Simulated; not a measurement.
# Ge2Mo (I4/mmm): equation of state

Aim: energy against volume of Ge2Mo in PBE, for its equilibrium volume and stiffness.

Everything below comes from runs of the program. Logs are shortened: lines on timing, memory, paths and dates and some standing lists are left out, and cuts for length are marked.

**1. Starting point**

The structure is tetragonal, space group I4/mmm (No. 139). Conventional cell: a = 3.320 Å, b = 3.320 Å, c = 8.186 Å, α = 90.00°, β = 90.00°, γ = 90.00°. Around Mo (site symmetry 4/mmm) lie 10 Ge at 2.70 to 2.77 Å. Around Ge (site symmetry 4mm) lie 5 Ge at 2.65 to 2.76 Å and 5 Mo at 2.70 to 2.77 Å.

The cell comes from a database or a generator and needn't be the stable form of this composition.

**2. Single point, PBE, 14.14 Å³/atom (volume scaled by 0.94)**

Input file input.yaml:

```yaml
crystal:
  lattice:
    - [-1.6262074357, 1.6262074357, 4.0096317354]
    - [1.6262074357, -1.6262074357, 4.0096317354]
    - [1.6262074357, 1.6262074357, -4.0096317354]
  atoms:
    - { symbol: Mo, position: [0.0, 0.0, 0.0] }
    - { symbol: Ge, position: [0.33832571, 0.33832571, 0.0] }
    - { symbol: Ge, position: [0.66167429, 0.66167429, 0.0] }
hamiltonian:
  xc: pbe
  pseudopotentials: { kind: paw }
kpoints:
  mp_grid: { grid: [11, 11, 11] }
scf:
  occupations: { method: fermi_dirac, width: 0.05 }
output:
  forces: true
  stress: true
  eigenvalues: true
  write_density: true
  write_potential: true
  elf: true
  volumetric_format: npy
```

Potentials or basis: built-in PAW.

The run is started by

```bash
> dft run input.yaml --threads 2 --pin off --max-ram 5120MiB --backend cpu --events-out ev --progress --plain --runs-dir out
```

Log:

```text
Warning: RAYON_NUM_THREADS=2 ignored (pool sized by the plan → 2); use --threads N
Engine: dft, aarch64-unknown-linux-gnu
Pseudopotentials: kind: paw
Pseudopotential: Mo, paw, valence charge 14, recommended cutoff 420 eV (normal), Mo.paw
Pseudopotential: Ge, paw, valence charge 14, recommended cutoff 420 eV (normal), Ge.paw
Functional definition: PBE
  parameter kappa = 0.804
  parameter beta = 0.06672455060314922
  exchange = pbe_x(kappa = kappa, mu = beta*pi^2/3)
  correlation = pbe_c(beta = beta)
Crystal: 3 atoms, lattice volume = 42.415 Å³
Basis set: ecut = 420 eV, 849 PW (Γ), exchange–correlation on 64×64×64 points (8 copies of the dense FFT grid, shifted against one another)
Bands: 26, of which v1, the nominal top of the filled ones, is band 21 counted from 1 (20 counted from 0)
Symmetry: 16 space group operations
Space group: I4/mmm (ITA 139), of the structure as read, at distance tolerance 3.5e-5 Å
k-points: 126 of 1331
Non-local potential: Mo, projectors of the file, l = 0: 3, l = 1: 2, l = 2: 2, l = 3: 1
Non-local potential: Ge, projectors of the file, l = 0: 2, l = 1: 2, l = 2: 3, l = 3: 1
PAW form: soft (Blöchl's): semilocal exchange-correlation on the pseudo side does not see the compensation charge
PAW one-centre angular grid: Mo, 590 points (default); XC on 64 Gauss nodes
PAW one-centre angular grid: Ge, 590 points (default); XC on 64 Gauss nodes
Initial density: superposition of atomic densities (neutral atoms: chi_scale 0, normalization atom), corrected by the library's trained network
Initial wavefunctions: pseudopotential atomic-orbital guess
Functional: x = pbe(κ = 0.804, μ = 0.2195149727645171), c = pbe(β = 0.06672455060314922)
SCF iter   1: F=—  HF=-13546.225871 eV  |F-HF|=—  |Δ(HF+E_count)|=         —  Δρ=3.55e-3  dr2=2.62e-3  ethr=1.77e-3  ⟨swp⟩=5.7  Hψ=13436  notcnv=0
preconditioner: auto → Kerker (q_TF=auto, 2.724 Å⁻¹)  [metal: Δε(μ)=0.051 eV  Ē_g=22.791 eV  σ=0.050 eV  W_gap=0.25  n_scr=10 (ndim 8)  ℏωp=36.1 eV  f_vac=0.000  D(μ)=0.54/eV (n_scr^D=0)]
SCF iter   2: F=—  HF=-13546.226788 eV  |F-HF|=—  |Δ(HF+E_count)|=   9.17e-4  Δρ=1.96e-3  dr2=6.62e-4  ethr=6.24e-6  ⟨swp⟩=1.7  Hψ=4851  notcnv=0
SCF iter   3: F=—  HF=-13546.226922 eV  |F-HF|=—  |Δ(HF+E_count)|=   1.33e-4  Δρ=4.62e-4  dr2=7.65e-5  ethr=1.58e-6  ⟨swp⟩=2.1  Hψ=5870  notcnv=0
SCF iter   4: F=—  HF=-13546.226911 eV  |F-HF|=—  |Δ(HF+E_count)|=   1.10e-5  Δρ=1.35e-4  dr2=5.76e-6  ethr=1.82e-7  ⟨swp⟩=2.0  Hψ=5303  notcnv=0
SCF iter   5: F=—  HF=-13546.226909 eV  |F-HF|=—  |Δ(HF+E_count)|=   1.26e-6  Δρ=4.81e-5  dr2=7.15e-7  ethr=1.37e-8  ⟨swp⟩=2.0  Hψ=4668  notcnv=0
SCF iter   6: F=-13546.226909 eV  HF=-13546.226909 eV  |F-HF|=6.61e-9  |Δ(HF+E_count)|=   8.66e-8  Δρ=1.16e-5  dr2=4.14e-8  ethr=2.38e-10  ⟨swp⟩=9.5  Hψ=21744  notcnv=0
SCF 1 converged in 6 iterations: F = -13546.226909 eV  dr2 = 4.14e-8
SCF converged after 6 iterations
Free energy (F): -13546.226909 eV
Harris-Foulkes:  -13546.226909 eV  (|F-HF|=6.61e-9)
Internal energy: -13546.222375 eV  (E = F + TS)
E sigma→0 (E₀):  -13546.224642 eV
Entropy (-TS):   -0.004534 eV (-1.511 meV/atom)
Fermi energy:    18.358279 eV
--- Per-component energies (eV) ---
  E_band       = -122.785995
  E_kinetic    = 674.177346
  E_local      = -4505.058756  (includes V_loc(G=0)·N_el)
  E_nonlocal   = 982.660970
  E_hartree    = 1931.252971
  E_xc         = -339.444368
  E_vxc        = -364.909915  (∫ρ·V_xc dr)
  E_paw        = -7242.756496  (= ΣΔE_a)
  E_vpaw       = -772.164672  (= ΣTr[D̂ρ^β])
  E_aug_tail   = 0.000637  (compensation charges beyond the density's cutoff)
  E_ewald      = -5047.054678
  E_smearing   = -0.004534  (= −TS)
  E_closure    = 0.000000  (closes the sum)
  Σ components = -13546.226909   (vs F -13546.226909, Δ=0.00e0)
--- Forces (eV/Å), atoms counted from 1 ---
  atom   1  Mo     0.00000000     0.00000000     0.00000000
  atom   2  Ge     0.00000000    -0.00000000    -0.30791088
  atom   3  Ge    -0.00000000     0.00000000     0.30791088
  max |Σ_I F_I| component: 5.55e-17 eV/Å
--- Stress (GPa, compression-positive) ---
       15.817997       0.000000       0.000000
        0.000000      15.817997       0.000000
        0.000000      -0.000000      18.988536
  P = ⅓ Tr σ = 16.8748 GPa (168.748 kbar)
--- Band table (eV; the first three rows and the last of 126) ---
  k-point 0: bands = ["-42.4151", "-16.5709", "-16.5123", "-16.5123", "-6.4096", "-6.4089", "-6.3876", "-6.3524", "-6.3524", "-6.3113", "-6.3050", "-6.3043", "-6.3043", "-6.2498", "4.2963", "12.0316", "13.8212", "15.4763", "15.8422", "15.8422", "18.7755", "21.4581", "22.1766", "22.1766", "22.2602", "23.3684"]
  k-point 1: bands = ["-42.4127", "-16.5671", "-16.5293", "-16.5273", "-6.4122", "-6.4028", "-6.3896", "-6.3573", "-6.3515", "-6.3148", "-6.3096", "-6.3051", "-6.2922", "-6.2468", "4.5495", "12.2535", "13.3086", "15.3440", "15.5398", "16.5735", "17.9345", "20.5106", "21.6529", "22.2433", "22.6881", "22.7112"]
  k-point 2: bands = ["-42.4064", "-16.5732", "-16.5674", "-16.5575", "-6.4326", "-6.3887", "-6.3876", "-6.3661", "-6.3451", "-6.3194", "-6.3187", "-6.2937", "-6.2817", "-6.2368", "5.2800", "12.6427", "12.7384", "14.2775", "15.7534", "16.3644", "17.2973", "19.9143", "21.6465", "22.2540", "22.3394", "22.7815"]
  k-point 125: bands = ["-42.4135", "-16.5842", "-16.5298", "-16.5105", "-6.4826", "-6.4220", "-6.4106", "-6.4016", "-6.4008", "-6.2943", "-6.2594", "-6.2579", "-6.2520", "-6.2284", "6.2583", "7.7062", "15.0139", "16.3322", "17.4900", "17.5938", "17.8337", "18.0156", "19.3240", "22.4449", "23.1959", "25.7210"]
```

rho_z.tsv:

```text
# z_ang	rho[e/angstrom^3]
# format = dft-planar-average/11
# lattice	-1.626207436	1.626207436	4.009631735
# lattice	1.626207436	-1.626207436	4.009631735
# lattice	1.626207436	1.626207436	-4.009631735
# sites	3
# site	42	0.000000000	0.000000000	0.000000000
# site	32	0.000000000	0.000000000	2.713123007
# site	32	0.000000000	0.000000000	5.306140463
0.000000	2.662541e0
0.144449	2.559498e0
0.288898	2.283577e0
0.433347	1.915260e0
0.577795	1.540177e0
0.722244	1.214884e0
[... 24 lines left out ...]
4.333466	2.283577e0
4.477915	2.559498e0
```

v_z.tsv:

```text
# z_ang	v_es[eV]	v_tot[eV]
# format = dft-planar-average/11
# xc	pbe
# density_cutoff_ev	1680
# datasets	Mo=:simpson_from_first_knot:soft	Ge=:simpson_from_first_knot:soft
# lattice	-1.626207436	1.626207436	4.009631735
# lattice	1.626207436	-1.626207436	4.009631735
# lattice	1.626207436	1.626207436	-4.009631735
# sites	3
# site	42	0.000000000	0.000000000	0.000000000
# site	32	0.000000000	0.000000000	2.713123007
# site	32	0.000000000	0.000000000	5.306140463
0.000000	-1.202122e0	-1.602053e1
0.144449	-1.030751e0	-1.581038e1
0.288898	-5.234505e-1	-1.518473e1
0.433347	2.995538e-1	-1.416044e1
0.577795	1.405488e0	-1.276989e1
0.722244	2.751675e0	-1.106013e1
[... 24 lines left out ...]
4.333466	-5.234505e-1	-1.518473e1
4.477915	-1.030751e0	-1.581038e1
```

Run time: 5.1 s. Hardware: 2 threads of Arm Neoverse V1, shared host; peak memory 0.41 GiB.

What came out:

- Free energy: -13546.2269 eV
- Pressure: 16.9 GPa
- Largest force: 0.308 eV/Å
- Band gap on the k mesh: none (metal or under the smearing width)

**3. Single point, PBE, 14.44 Å³/atom (volume scaled by 0.96)**

Input file input.yaml:

```yaml
crystal:
  lattice:
    - [-1.637659978, 1.637659978, 4.0378695089]
    - [1.637659978, -1.637659978, 4.0378695089]
    - [1.637659978, 1.637659978, -4.0378695089]
  atoms:
    - { symbol: Mo, position: [0.0, 0.0, 0.0] }
    - { symbol: Ge, position: [0.33832571, 0.33832571, 0.0] }
    - { symbol: Ge, position: [0.66167429, 0.66167429, 0.0] }
hamiltonian:
  xc: pbe
  pseudopotentials: { kind: paw }
kpoints:
  mp_grid: { grid: [11, 11, 11] }
scf:
  occupations: { method: fermi_dirac, width: 0.05 }
output:
  forces: true
  stress: true
  eigenvalues: true
```

Potentials or basis: built-in PAW.

The run is started by

```bash
> dft run input.yaml --threads 2 --pin off --max-ram 5120MiB --backend cpu --events-out ev --progress --plain --runs-dir out
```

Wall time 3.3 s (2 threads of Arm Neoverse V1, shared host); peak memory 0.4 GiB.

Results (log left out):

```
Free energy            : -13546.3081 eV
Pressure               : 12.0 GPa
Largest force          : 0.235 eV/Å
Band gap on the k mesh : none (metal or under the smearing width)
```

**4. Single point, PBE, 14.74 Å³/atom (volume scaled by 0.98)**

Changes to input.yaml since step 3:

```diff
@@ -2,5 +2,5 @@
   lattice:
-    - [-1.637659978, 1.637659978, 4.0378695089]
-    - [1.637659978, -1.637659978, 4.0378695089]
-    - [1.637659978, 1.637659978, -4.0378695089]
+    - [-1.6489545417, 1.6489545417, 4.0657177649]
+    - [1.6489545417, -1.6489545417, 4.0657177649]
+    - [1.6489545417, 1.6489545417, -4.0657177649]
   atoms:
```

The run is started by

```bash
> dft run input.yaml --threads 2 --pin off --max-ram 5120MiB --backend cpu --events-out ev --progress --plain --runs-dir out
```

Run time: 3.5 s. Hardware: 2 threads of Arm Neoverse V1, shared host; peak memory 0.4 GiB.

Results (log left out):

| Quantity | Value |
| --- | --- |
| Free energy | -13546.3636 eV |
| Pressure | 7.7 GPa |
| Largest force | 0.168 eV/Å |
| Band gap on the k mesh | none (metal or under the smearing width) |

**5. Single point, PBE, 15.04 Å³/atom**

Changes to input.yaml since step 4:

```diff
@@ -2,5 +2,5 @@
   lattice:
-    - [-1.6489545417, 1.6489545417, 4.0657177649]
-    - [1.6489545417, -1.6489545417, 4.0657177649]
-    - [1.6489545417, 1.6489545417, -4.0657177649]
+    - [-1.6600964644, 1.6600964644, 4.0931896642]
+    - [1.6600964644, -1.6600964644, 4.0931896642]
+    - [1.6600964644, 1.6600964644, -4.0931896642]
   atoms:
```

The run is started by

```bash
> dft run input.yaml --threads 2 --pin off --max-ram 5120MiB --backend cpu --events-out ev --progress --plain --runs-dir out
```

Run time: 3.5 s. Hardware: 2 threads of Arm Neoverse V1, shared host; peak memory 0.4 GiB.

It converged, with:

| Property | Result |
| --- | --- |
| Free energy | -13546.3962 eV |
| Pressure | 3.9 GPa |
| Largest force | 0.105 eV/Å |
| Band gap on the k mesh | none (metal or under the smearing width) |

**6. Single point, PBE, 15.34 Å³/atom (volume scaled by 1.02)**

Changes to input.yaml since step 5:

```diff
@@ -2,5 +2,5 @@
   lattice:
-    - [-1.6600964644, 1.6600964644, 4.0931896642]
-    - [1.6600964644, -1.6600964644, 4.0931896642]
-    - [1.6600964644, 1.6600964644, -4.0931896642]
+    - [-1.6710908011, 1.6710908011, 4.1202976705]
+    - [1.6710908011, -1.6710908011, 4.1202976705]
+    - [1.6710908011, 1.6710908011, -4.1202976705]
   atoms:
@@ -20 +20,5 @@
   eigenvalues: true
+  write_density: true
+  write_potential: true
+  elf: true
+  volumetric_format: npy
```

Potentials or basis: built-in PAW.

The run is started by

```bash
> dft run input.yaml --threads 2 --pin off --max-ram 5120MiB --backend cpu --events-out ev --progress --plain --runs-dir out
```

Run time: 5.2 s. Hardware: 2 threads of Arm Neoverse V1, shared host; peak memory 0.42 GiB.

It converged, with:

- Free energy: -13546.4082 eV
- Pressure: 0.4 GPa
- Largest force: 0.047 eV/Å
- Band gap on the k mesh: none (metal or under the smearing width)

**7. Single point, PBE, 15.64 Å³/atom (volume scaled by 1.04)**

Input file input.yaml:

```yaml
crystal:
  lattice:
    - [-1.6819423442, 1.6819423442, 4.1470535999]
    - [1.6819423442, -1.6819423442, 4.1470535999]
    - [1.6819423442, 1.6819423442, -4.1470535999]
  atoms:
    - { symbol: Mo, position: [0.0, 0.0, 0.0] }
    - { symbol: Ge, position: [0.33832571, 0.33832571, 0.0] }
    - { symbol: Ge, position: [0.66167429, 0.66167429, 0.0] }
hamiltonian:
  xc: pbe
  pseudopotentials: { kind: paw }
kpoints:
  mp_grid: { grid: [11, 11, 11] }
scf:
  occupations: { method: fermi_dirac, width: 0.05 }
output:
  forces: true
  stress: true
  eigenvalues: true
```

The run is started by

```bash
> dft run input.yaml --threads 2 --pin off --max-ram 5120MiB --backend cpu --events-out ev --progress --plain --runs-dir out
```

Run time: 3.7 s. Hardware: 2 threads of Arm Neoverse V1, shared host; peak memory 0.41 GiB.

Results (log left out):

```yaml
Free_energy: -13546.4019 eV
Pressure: -2.6 GPa
Largest_force: 0.008 eV/Å
Band_gap_on_the_k_mesh: none (metal or under the smearing width)
```

**8. Single point, PBE, 15.94 Å³/atom (volume scaled by 1.06)**

Changes to input.yaml since step 7:

```diff
@@ -2,5 +2,5 @@
   lattice:
-    - [-1.6819423442, 1.6819423442, 4.1470535999]
-    - [1.6819423442, -1.6819423442, 4.1470535999]
-    - [1.6819423442, 1.6819423442, -4.1470535999]
+    - [-1.6926556416, 1.6926556416, 4.1734686662]
+    - [1.6926556416, -1.6926556416, 4.1734686662]
+    - [1.6926556416, 1.6926556416, -4.1734686662]
   atoms:
@@ -20 +20,5 @@
   eigenvalues: true
+  write_density: true
+  write_potential: true
+  elf: true
+  volumetric_format: npy
```

The run is started by

```bash
> dft run input.yaml --threads 2 --pin off --max-ram 5120MiB --backend cpu --events-out ev --progress --plain --runs-dir out
```

Run time: 5.9 s. Hardware: 2 threads of Arm Neoverse V1, shared host; peak memory 0.44 GiB.

Results (log left out):

```
Free energy            : -13546.3792 eV
Pressure               : -5.4 GPa
Largest force          : 0.059 eV/Å
Band gap on the k mesh : none (metal or under the smearing width)
```

**9. Equation of state, PBE**

Potentials or basis: built-in PAW.

This step only gathers the single runs of the series.

Results:

```yaml
Equilibrium_volume: 15.38 Å³/atom
Bulk_modulus_at_fixed_shape_and_positions: 164 GPa
Pressure_derivative_of_the_bulk_modulus: 4.7
```

Energy against volume, from the lowest point:
| volume (Å³/atom) | energy (meV/atom) |
| --- | --- |
| 14.138 | 60.42 |
| 14.439 | 33.35 |
| 14.740 | 14.85 |
| 15.041 | 4.01 |
| 15.341 | 0.00 |
| 15.642 | 2.11 |
| 15.943 | 9.67 |

Caveat: the cell was scaled at fixed shape and fractional positions, which overstates the stiffness of a crystal with free parameters, most of all of layers and chains.
